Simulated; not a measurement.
# TlCrS2: what a Hubbard U does, part 3 of 3

Aim: raise U on Cr d in TlCrS2 and follow moments, occupations and gap. Methods of the runs shown: LAPW. Companion runs by PAW are cited. Its runs: no U (LAPW); U = 2 eV on Cr d (LAPW); U = 4 eV on Cr d (LAPW).

DFT PBE, with and without U; a database cell (COD). The steps go on from the part before.

### 4 U = 4 eV on Cr d, LAPW

input.yaml

```yaml
crystal:
  lattice:
    - [1.769, 1.0213326262, 7.3066666667]
    - [-1.769, 1.0213326262, 7.3066666667]
    - [0.0, -2.0426652524, 7.3066666667]
  atoms:
    - { symbol: Cr, position: [0.0, 0.0, 0.0], spin: 3.0 }
    - { symbol: Tl, position: [0.1667, 0.1667, 0.1667] }
    - { symbol: S, position: [0.39, 0.39, 0.39] }
    - { symbol: S, position: [0.61, 0.61, 0.61] }
magnetization:
  spin_polarized: true
kpoints:
  mp_grid: { grid: [11, 11, 11] }
scf:
  occupations: { method: fermi_dirac, width: 0.05 }
hamiltonian:
  xc: pbe
  pseudopotentials: { kind: all_electron, lapw: { basis_error: 0.001 } }
  hubbard: { sites: [{ species: Cr, l: d, u_eff: 4 }] }
output:
  forces: true
  stress: true
  eigenvalues: true
  hubbard: { sites: [{ species: Cr, l: d }] }
  populations: true
  dos: { projected: true, de: 0.1, e_range: [-10, 8] }
```

Command:

```sh
> dft run input.yaml --threads 2 --pin off --max-ram 6144MiB --backend cpu --events-out ev --progress --plain --runs-dir out
```

The log of the run:

```text
Cr: projections on atomic orbitals take those of the free atom 1s2 2s2 2p6 3s2 3p6 3d5 4s1, of charge +0.00 (hamiltonian.pseudopotentials.projection_atoms)
Tl: projections on atomic orbitals take those of the free atom 1s2 2s2 2p6 3s2 3p6 3d10 4s2 4p6 4d10 4f14 5s2 5p6 5d10 6s2 6p1, of charge +0.00 (hamiltonian.pseudopotentials.projection_atoms)
S: projections on atomic orbitals take those of the free atom 1s2 2s2 2p6 3s2 3p4, of charge +0.00 (hamiltonian.pseudopotentials.projection_atoms)
LAPW: plane waves up to 8.277 Å⁻¹, error target 1.0e-3 eV per atom; small_component_spin mean_spin; S in spheres of 1.069 Å, 14 of its electrons in bands, Dirac shells []; Cr in spheres of 1.322 Å, 14 of its electrons in bands, Dirac shells []; Tl in spheres of 1.415 Å, 45 of its electrons in bands, Dirac shells []
Engine: dft
Pseudopotentials: kind: all_electron
Pseudopotential: Cr, LAPW, valence charge 14, Koelling and Harmon's equation, gaussian nucleus
Pseudopotential: Tl, LAPW, valence charge 45, Koelling and Harmon's equation, gaussian nucleus
Pseudopotential: S, LAPW, valence charge 14, Koelling and Harmon's equation, gaussian nucleus
Functional definition: PBE
  parameter kappa = 0.804
  parameter beta = 0.06672455060314922
  exchange = pbe_x(kappa = kappa, mu = beta*pi^2/3)
  correlation = pbe_c(beta = beta)
Crystal: 4 atoms, lattice volume = 79.207 Å³
Basis set: ecut = 261.0410484905562 eV, 739 PW (Γ), FFT grids on a1−a3, a2−a3, a3, exchange–correlation at level 2
Bands: 54, of which v1, the nominal top of the filled ones, is band 44 counted from 1 (43 counted from 0)
Symmetry: 6 space group operations
Space group: R3m (ITA 160), of the structure as read, at distance tolerance 4.3e-5 Å
Magnetic group: BNS 160.65 (UNI 1295), of the structure as read, at distance tolerance 4.3e-5 Å
k-points: 146 of 1331 (time reversal used)
Non-local potential: Cr, projectors of the file, none
Non-local potential: Tl, projectors of the file, none
Non-local potential: S, projectors of the file, none
Initial density: superposition of atomic densities (chi_scale 0.1, normalization cell, long waves kept whole (reshape's long-wave potential 1.32 eV rms))
Starting moments: Σ|m| = 3 μB on 1 of 4 sites
Initial wavefunctions: plane waves of lowest kinetic energy (no species holds an atomic orbital)
Functional: x = pbe(κ = 0.804, μ = 0.2195149727645171), c = pbe(β = 0.06672455060314922)
iter 1 solved again at ethr=5.08e-3 eV; its pass at ethr=1.00e-1 eV (dr2=4.42e0 eV) is discarded
SCF iter   1: F=—  HF=-601098.756874 eV  |F-HF|=—  |Δ(HF+E_count)|=         —  Δρ=3.49e-2 (↑2.31e-2 ↓3.49e-2)  dr2=4.42e0  dr2_m=3.81e-2  M=2.999 μB ∫|m|=3.394 μB  β_m=1.00  ethr=5.08e-3  ⟨swp⟩=2.0  Hψ=97103  notcnv=0
preconditioner: auto → Resta (q_TF=auto, 2.771 Å⁻¹)  ε∞=4.5  [insulator: Δε(μ)=0.249 eV  Ē_g=12.450 eV  σ=0.050 eV  W_gap=0.84  n_scr=30 (ndim 8)  ℏωp=23.2 eV  f_vac=0.028  D(μ)=0.10/eV (n_scr^D=0)  ε∞_Penn≈4.5]
spin=Collinear: Resta preconditioning applied to the charge; magnetization (m = ρ↑ − ρ↓) channel mixes plain (no charge-response kernel on spin).
SCF iter   2: F=—  HF=-601097.468185 eV  |F-HF|=—  |Δ(HF+E_count)|=    1.29e0  Δρ=1.48e-2 (↑1.48e-2 ↓1.34e-2)  dr2=1.98e0  dr2_m=6.44e-2  M=3.004 μB ∫|m|=3.978 μB  β_m=1.00  ethr=5.08e-3  ⟨swp⟩=3.0  Hψ=46361  notcnv=0
preconditioner: auto → Kerker (q_TF=auto, 2.771 Å⁻¹)  [metal: Δε(μ)=0.034 eV  Ē_g=12.046 eV  σ=0.050 eV  W_gap=0.16  n_scr=30 (ndim 8)  ℏωp=23.2 eV  f_vac=0.032  D(μ)=0.22/eV (n_scr^D=0)]
spin=Collinear: Kerker preconditioning applied to the charge; magnetization (m = ρ↑ − ρ↓) channel mixes plain (no charge-response kernel on spin).
SCF iter   3: F=—  HF=-601097.476584 eV  |F-HF|=—  |Δ(HF+E_count)|=   8.40e-3  Δρ=1.02e-2 (↑1.02e-2 ↓1.02e-2)  dr2=1.36e0  dr2_m=1.48e-4  M=3.000 μB ∫|m|=3.962 μB  β_m=0.30  ethr=2.28e-3  ⟨swp⟩=2.0  Hψ=40636  notcnv=0
SCF iter   4: F=—  HF=-601097.294033 eV  |F-HF|=—  |Δ(HF+E_count)|=   1.83e-1  Δρ=3.80e-3 (↑3.43e-3 ↓3.80e-3)  dr2=3.40e-1  dr2_m=8.36e-5  M=3.001 μB ∫|m|=3.964 μB  β_m=0.30  ethr=1.56e-3  ⟨swp⟩=3.0  Hψ=44932  notcnv=0
SCF iter   5: F=—  HF=-601097.315502 eV  |F-HF|=—  |Δ(HF+E_count)|=         —  Δρ=3.29e-3 (↑3.02e-3 ↓3.29e-3)  dr2=2.88e-1  dr2_m=3.69e-5  M=3.001 μB ∫|m|=3.960 μB  β_m=0.30  ethr=3.91e-4  ⟨swp⟩=2.0  Hψ=44727  notcnv=0
the basis was enlarged: its passes take 1.9 MiB over the memory plan, 2 of 2 planned eigensolver slots
iter 6 solved again at ethr=2.78e-5 eV; its pass at ethr=3.31e-4 eV (dr2=2.42e-2 eV) is discarded
SCF iter   6: F=—  HF=-601097.270823 eV  |F-HF|=—  |Δ(HF+E_count)|=   4.47e-2  Δρ=2.43e-3 (↑2.12e-3 ↓2.43e-3)  dr2=2.41e-2  dr2_m=2.63e-4  M=3.004 μB ∫|m|=3.924 μB  β_m=0.30  ethr=2.78e-5  ⟨swp⟩=2.0  Hψ=75925  notcnv=0
SCF iter   7: F=—  HF=-601097.283871 eV  |F-HF|=—  |Δ(HF+E_count)|=   1.30e-2  Δρ=1.40e-3 (↑1.40e-3 ↓9.31e-4)  dr2=1.17e-2  dr2_m=4.31e-4  M=3.002 μB ∫|m|=3.894 μB  β_m=0.30  ethr=2.77e-5  ⟨swp⟩=2.0  Hψ=42853  notcnv=0
SCF iter   8: F=—  HF=-601097.288387 eV  |F-HF|=—  |Δ(HF+E_count)|=   4.52e-3  Δρ=1.14e-3 (↑7.36e-4 ↓1.14e-3)  dr2=3.08e-3  dr2_m=2.39e-4  M=3.005 μB ∫|m|=3.889 μB  β_m=0.30  ethr=1.34e-5  ⟨swp⟩=3.0  Hψ=46385  notcnv=0
SCF iter   9: F=—  HF=-601097.292352 eV  |F-HF|=—  |Δ(HF+E_count)|=   3.96e-3  Δρ=9.22e-4 (↑9.22e-4 ↓6.01e-4)  dr2=1.10e-3  dr2_m=3.35e-4  M=3.003 μB ∫|m|=3.866 μB  β_m=0.30  ethr=3.54e-6  ⟨swp⟩=2.6  Hψ=44087  notcnv=0
SCF iter  10: F=—  HF=-601097.294878 eV  |F-HF|=—  |Δ(HF+E_count)|=   2.53e-3  Δρ=6.78e-4 (↑4.10e-4 ↓6.78e-4)  dr2=2.67e-4  dr2_m=1.92e-4  M=3.004 μB ∫|m|=3.861 μB  β_m=0.30  ethr=1.27e-6  ⟨swp⟩=3.0  Hψ=45247  notcnv=0
SCF iter  11: F=—  HF=-601097.296461 eV  |F-HF|=—  |Δ(HF+E_count)|=   1.58e-3  Δρ=6.62e-4 (↑6.62e-4 ↓4.82e-4)  dr2=1.20e-4  dr2_m=2.25e-4  M=3.004 μB ∫|m|=3.845 μB  β_m=0.30  ethr=3.07e-7  ⟨swp⟩=2.2  Hψ=43787  notcnv=0
SCF iter  12: F=—  HF=-601097.297667 eV  |F-HF|=—  |Δ(HF+E_count)|=   1.21e-3  Δρ=5.49e-4 (↑5.49e-4 ↓4.49e-4)  dr2=4.28e-5  dr2_m=1.77e-4  M=3.004 μB ∫|m|=3.836 μB  β_m=0.30  ethr=1.38e-7  ⟨swp⟩=2.9  Hψ=44400  notcnv=0
SCF iter  13: F=—  HF=-601097.298466 eV  |F-HF|=—  |Δ(HF+E_count)|=   7.99e-4  Δρ=4.99e-4 (↑4.99e-4 ↓4.05e-4)  dr2=3.42e-5  dr2_m=1.47e-4  M=3.004 μB ∫|m|=3.827 μB  β_m=0.30  ethr=4.92e-8  ⟨swp⟩=3.0  Hψ=45041  notcnv=0
SCF iter  14: F=—  HF=-601097.299013 eV  |F-HF|=—  |Δ(HF+E_count)|=   5.47e-4  Δρ=4.06e-4 (↑4.06e-4 ↓3.87e-4)  dr2=5.09e-6  dr2_m=1.14e-4  M=3.004 μB ∫|m|=3.820 μB  β_m=0.30  ethr=3.93e-8  ⟨swp⟩=3.0  Hψ=45230  notcnv=0
SCF iter  15: F=—  HF=-601097.299401 eV  |F-HF|=—  |Δ(HF+E_count)|=   3.88e-4  Δρ=4.12e-4 (↑4.12e-4 ↓3.24e-4)  dr2=1.65e-5  dr2_m=9.82e-5  M=3.004 μB ∫|m|=3.813 μB  β_m=0.30  ethr=5.86e-9  ⟨swp⟩=3.0  Hψ=46261  notcnv=0
Mixer restart at iter 15: flushing history
spin-set hold released at iteration 15 (site moments contracting): the magnetisation degrees of freedom join the quasi-Newton model from the next iteration; the mixer history was flushed
SCF iter  16: F=—  HF=-601097.299683 eV  |F-HF|=—  |Δ(HF+E_count)|=   2.82e-4  Δρ=3.60e-4 (↑3.60e-4 ↓2.89e-4)  dr2=1.10e-5  dr2_m=7.64e-5  M=3.004 μB ∫|m|=3.807 μB  β_m=0.38  ethr=5.86e-9  ⟨swp⟩=3.0  Hψ=45893  notcnv=0
SCF iter  17: F=—  HF=-601097.300321 eV  |F-HF|=—  |Δ(HF+E_count)|=   6.38e-4  Δρ=2.78e-4 (↑2.78e-4 ↓1.12e-4)  dr2=5.28e-5  dr2_m=2.73e-5  M=3.004 μB ∫|m|=3.784 μB  β_m=0.48  ethr=5.86e-9  ⟨swp⟩=3.0  Hψ=47373  notcnv=0
SCF iter  18: F=—  HF=-601097.300454 eV  |F-HF|=—  |Δ(HF+E_count)|=   1.32e-4  Δρ=3.88e-5 (↑2.61e-5 ↓3.88e-5)  dr2=1.42e-6  dr2_m=3.89e-7  M=3.004 μB ∫|m|=3.765 μB  β_m=0.65  ethr=5.86e-9  ⟨swp⟩=3.0  Hψ=47818  notcnv=0
SCF iter  19: F=—  HF=-601097.300467 eV  |F-HF|=—  |Δ(HF+E_count)|=   1.34e-5  Δρ=1.98e-5 (↑1.41e-5 ↓1.98e-5)  dr2=5.61e-7  dr2_m=7.56e-8  M=3.004 μB ∫|m|=3.765 μB  β_m=0.82  ethr=1.63e-9  ⟨swp⟩=2.5  Hψ=45092  notcnv=0
SCF iter  20: F=—  HF=-601097.300470 eV  |F-HF|=—  |Δ(HF+E_count)|=   3.41e-6  Δρ=7.91e-6 (↑7.91e-6 ↓4.32e-6)  dr2=1.54e-7  dr2_m=7.97e-9  M=3.004 μB ∫|m|=3.766 μB  β_m=0.89  ethr=6.44e-10  ⟨swp⟩=3.0  Hψ=46072  notcnv=0
SCF iter  21: F=-601097.300470 eV  HF=-601097.300470 eV  |F-HF|=6.24e-8  |Δ(HF+E_count)|=   3.26e-8  Δρ=2.81e-6 (↑2.81e-6 ↓1.91e-6)  dr2=4.49e-8  dr2_m=3.29e-10  M=3.004 μB ∫|m|=3.766 μB  ethr=1.77e-10  ⟨swp⟩=2.9  Hψ=44308  notcnv=0
SCF 1 converged in 21 iterations: F = -601097.300470 eV  dr2 = 4.49e-8
SCF converged after 21 iterations
Magnetization: 3.0039 μB (45.0019 up, 41.9981 down)
Absolute magnetization: 3.7657 μB (∫|ρ↑−ρ↓|)
Spin contamination: 0.1782 ħ² per cell (⟨S²⟩ above its minimum at these occupations)
Per-site moments (μB) at R_I (Å): [(3.211168582247062, 1.3219905859673684), (-0.0077732876725065125, 1.4152799620575864), (-0.1419963562272839, 1.0686947510873024), (-0.13664783235107958, 1.0686947510873024)]
Free energy (F): -601097.300470 eV
Harris-Foulkes:  -601097.300470 eV  (|F-HF|=6.24e-8)
Internal energy: -601097.297547 eV  (E = F + TS)
E sigma→0 (E₀):  -601097.299009 eV
Entropy (-TS):   -0.002923 eV (-0.731 meV/atom)
Fermi energy:    12.299648 eV
--- Per-component energies (eV) ---
  E_band       = -8107.848236
  E_kinetic    = 683305.216585
  E_xc         = -13084.654224
  E_hubbard    = 2.171036  (on-site DFT+U / exact-exchange correction)
  E_vhub       = -5.075154  (the Hubbard potential's part of the band-sum identity)
  E_electrostatic = -1271320.030944  (all electrons and nuclei)
  E_smearing   = -0.002923  (= −TS)
  E_closure    = 0.000000  (closes the sum)
  E_atoms      = -601077.409971  (free atoms, spherical and without spin; not in F)
  Σ components = -601097.300470   (vs F -601097.300470, Δ=0.00e0)
  Basis errors (estimates in eV, not in F): energy 5.1e-4 per atom: plane waves 4.5e-4 (2.5e-4 summed), levels above the bands 2.0e-81, relativity 3.9e-8, radial functions 5.4e-5, core shells 1.2e-8; eigenvalues (radial functions only) 4.1e-6; not estimated: angular momenta, meshes, grids; target (lapw.basis_error) 1.0e-3; muffin-tin radii S 1.069 Å, Cr 1.322 Å, Tl 1.415 Å
--- Forces (eV/Å), atoms counted from 1 ---
  atom   1  Cr     0.00000000    -0.00000000    -0.09573012
  atom   2  Tl     0.00000000    -0.00000000     0.01604701
  atom   3  S      0.00000000    -0.00000000     0.77910641
  atom   4  S      0.00000000     0.00000000    -0.69952964
  max |Σ_I F_I| component: 1.06e-4 eV/Å
--- Stress (GPa, compression-positive) ---
        7.868527       0.000000      -0.000000
        0.000000       7.868527       0.000000
       -0.000000       0.000000       6.018279
  P = ⅓ Tr σ = 7.2518 GPa (72.518 kbar)
--- Band table (eV; the first three rows and the last of 292) ---
  k-point 0 ↑: bands = ["-358.1264", "-358.1264", "-358.1171", "-358.1171", "-358.1170", "-192.9648", "-192.9296", "-137.7373", "-137.7227", "-137.7227", "-137.7007", "-137.6884", "-137.6884", "-114.4087", "-97.7177", "-97.7176", "-97.7080", "-97.7080", "-97.7047", "-97.7047", "-97.7041", "-60.8172", "-59.6752", "-59.6752", "-59.6001", "-32.1648", "-32.1487", "-32.1487", "-1.9108", "-0.1907", "0.6302", "0.6302", "0.6305", "0.9499", "0.9499", "3.7941", "7.6772", "7.6772", "7.7218", "9.2159", "9.2159", "9.9344", "11.0492", "11.6396", "11.6396", "14.4331", "14.4331", "17.0197", "17.7575", "19.1992", "19.9435", "19.9435", "20.5045", "20.5045"]
  k-point 1 ↑: bands = ["-358.1264", "-358.1264", "-358.1171", "-358.1171", "-358.1170", "-192.9648", "-192.9296", "-137.7373", "-137.7227", "-137.7227", "-137.7007", "-137.6884", "-137.6884", "-114.4086", "-97.7177", "-97.7176", "-97.7080", "-97.7080", "-97.7047", "-97.7047", "-97.7041", "-60.8169", "-59.6755", "-59.6753", "-59.6000", "-32.1645", "-32.1507", "-32.1492", "-1.8194", "-0.1847", "0.6154", "0.6591", "0.6645", "0.9452", "0.9531", "3.9299", "7.4735", "7.7511", "7.7696", "9.0727", "9.1303", "10.2219", "10.6070", "11.5940", "11.8108", "13.9555", "14.3605", "17.3295", "17.9271", "19.0189", "19.5464", "19.8173", "20.0361", "20.7261"]
  k-point 2 ↑: bands = ["-358.1264", "-358.1264", "-358.1171", "-358.1171", "-358.1170", "-192.9648", "-192.9297", "-137.7373", "-137.7227", "-137.7227", "-137.7007", "-137.6884", "-137.6884", "-114.4085", "-97.7177", "-97.7176", "-97.7080", "-97.7080", "-97.7047", "-97.7047", "-97.7041", "-60.8162", "-59.6763", "-59.6755", "-59.6000", "-32.1637", "-32.1561", "-32.1505", "-1.5582", "-0.1695", "0.5772", "0.7377", "0.7507", "0.9327", "0.9606", "4.3318", "7.0438", "7.9135", "7.9679", "8.7098", "8.9211", "9.8343", "10.8760", "11.4118", "11.7745", "13.2297", "14.2171", "16.9451", "17.2999", "18.4788", "19.3582", "19.8701", "20.2589", "21.4039"]
  k-point 145 ↓: bands = ["-358.1272", "-358.1272", "-358.1177", "-358.1177", "-358.1174", "-192.9996", "-192.9633", "-137.7823", "-137.7731", "-137.7731", "-137.7419", "-137.7383", "-137.7382", "-114.4100", "-97.7186", "-97.7186", "-97.7088", "-97.7088", "-97.7053", "-97.7053", "-97.7045", "-59.6775", "-59.6773", "-59.6030", "-57.5736", "-28.9639", "-28.9621", "-28.9527", "-1.7423", "-0.5418", "0.6143", "0.6568", "0.6701", "0.9286", "0.9401", "4.8624", "7.3101", "9.3609", "9.4917", "10.9926", "11.3709", "12.2388", "15.0155", "15.2254", "15.6576", "16.1093", "16.2326", "16.3189", "17.9843", "19.1267", "19.8111", "21.0426", "21.5804", "21.6409"]
Occupation matrices written to <dir>
--- Löwdin populations: 4 sites ---
  site symbol       q [e]    m [muB]
     0     Cr     23.2140     3.3872
     1     Tl     80.8297    -0.0041
     2      S     16.3930    -0.2147
     3      S     16.4016    -0.2060
  spilling = 0.001181 (of n_electrons = 137.000000)
--- Occupation matrices: 1 shell (run DFT+U table (ortho-atomic); ε = 4.13e-3) ---
  Cr0 d_3D: site group C3v (3m)
  Cr0 d_3D up     Tr n = 4.0200  λ = 0.530 0.530 0.986 0.986 0.987  [2× xz 0.33 (Eg 1.00) E(1.00) | 3× z2 0.33 (T2g 1.00) E(0.67)]
  Cr0 d_3D dn     Tr n = 0.6886  λ = 0.056 0.060 0.060 0.256 0.256  [z2 1.00 (T2g 1.00) A1(1.00) | 2× x2-y2 0.31 (T2g 1.00) E(1.00) | 2× xz 0.31 (Eg 1.00) E(1.00)]
  Tr n, λ and their labels are of the run-group-symmetrised matrices; stabiliser: 6 of 12 elements of G0×{1,Θ} (closed), max defect 1.2e-15 at τ = 8.8e-4
```

It took 9 min on 2 threads of Arm Neoverse V1, shared host; peak memory 1.9 GiB.

Read from it: total moment 3.00 μB; site moments Cr1 3.21, Tl2 -0.01, S3 -0.14, S4 -0.14 μB; pressure 7.25 GPa; no gap.

States per cell, counted by energy window (eV from the Fermi level, on a grid of 0.10 eV):

```
from  to    up  down
  -9  -8  0.03  0.01
  -8  -7  0.28  0.25
  -7  -6  0.67  0.47
  -6  -5  1.16  0.39
  -5  -4  1.64  1.33
  -4  -3  2.22  1.05
  -3  -2  2.02  2.11
  -2  -1  1.47  1.18
  -1   0  0.49  0.22
   0   1  0.64  0.35
   1   2  1.47  0.27
   2   3  0.62  1.44
   3   4  0.50  2.79
   4   5  1.01  1.83
```

### 5 Side by side

Rows by PAW come from runs of the same series that aren't printed here.

| run | method | largest site moment (μB) | electrons in Cr d | gap on the k mesh (eV) | pressure (GPa) | cycles |
| --- | --- | --- | --- | --- | --- | --- |
| no U | LAPW | 2.88 | – | none | 4.2 | 12 |
| U = 2 eV on Cr d | LAPW | 3.04 | 4.76 | none | 5.8 | 19 |
| U = 4 eV on Cr d | LAPW | 3.21 | 4.71 | none | 7.3 | 21 |
| no U | PAW | 2.64 | – | none | 4.2 | 12 |
| U = 2 eV on Cr d | PAW | 2.80 | 4.76 | none | 5.8 | 13 |
| U = 4 eV on Cr d | PAW | 2.95 | 4.71 | none | 7.3 | 13 |
| U = 4.9, J = 0.9 eV on Cr d | PAW | 2.75 | 4.69 | – | 6.9 | 14 |
| U = 6 eV on Cr d | PAW | 3.12 | 4.67 | none | 8.9 | 14 |

Total energies at different U aren't comparable.

### 6 Summary of results

The summary covers parts 1 to 3.

```
      quantity                                                  value
U = 0 eV (PAW)                  largest site moment 2.64 μB, gap none
U = 2 eV (PAW)  largest site moment 2.80 μB, 4.76 e in Cr d, gap none
U = 4 eV (PAW)  largest site moment 2.95 μB, 4.71 e in Cr d, gap none
U = 6 eV (PAW)  largest site moment 3.12 μB, 4.67 e in Cr d, gap none
```

**Reading.** By PAW, from U = 0 to 6 eV the largest moment goes from 2.64 to 3.12 μB; no gap opens. Each row is the state that its run reached; none is shown to be the lowest.
